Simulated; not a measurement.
Na₆S₂ClO₈F: field gradients at two levels of theory

Cell: an entry of the Crystallography Open Database (COD), its atoms then relaxed with PBE in this cell.

Space group Fm-3m (No. 225); a = 10.0710 Å.

```csv
site,Wyckoff,site symmetry,x,y,z
Na,24e,4m.m,0.2235,0.5000,0.5000
S,8c,-43m,0.2500,0.2500,0.2500
Cl,4b,m-3m,0.5000,0.5000,0.5000
O,32f,.3m,0.1643,0.1643,0.1643
F,4a,m-3m,0.0000,0.0000,0.0000
```

One atom of each set is listed; the run and its k-mesh use a cell of 18 atoms with edges of 7.12, 7.12, 7.12 Å.

First run. The numbers come from a DFT calculation (PBE, plane waves and PAW, scalar-relativistic, 420 eV cutoff, Γ-centred 4×4×4 k-points, Fermi–Dirac smearing 0.02 eV).

```
site  V_zz (10²¹ V/m²)     η
  Na             -0.14  0.00
   O             13.54  0.00
```

Second run. The same atoms and settings, except that the functional is r2SCAN and the cutoff is 500 eV.

(1) What does the second run give?

Answers

(1) 

```
site   V_zz     η  change of V_zz
  Na  -0.15  0.00           -0.01
   O  13.98  0.00           +0.44
```

The largest change of V_zz is on O, from 13.54 to 13.98. In per cent, |V_zz| changes by +3 on O (all sites that start above 0.5). Sites without a gradient aren't listed.

For the second run: The largest force is 0.6 eV/Å, so the atoms aren't at the calculated equilibrium and relaxing them would move these values.

Cost: of two timed runs behind this (inputs of 18 atoms), the shorter took 32 s of wall time and the longer 33 s, on one thread of Arm Neoverse V2. Launch command: `dft run input.yaml --threads 1 --pin off --max-ram 2560MiB --backend cpu --events-out ev --progress --plain --runs-dir out`. The hosts were shared, and the program was a development build.
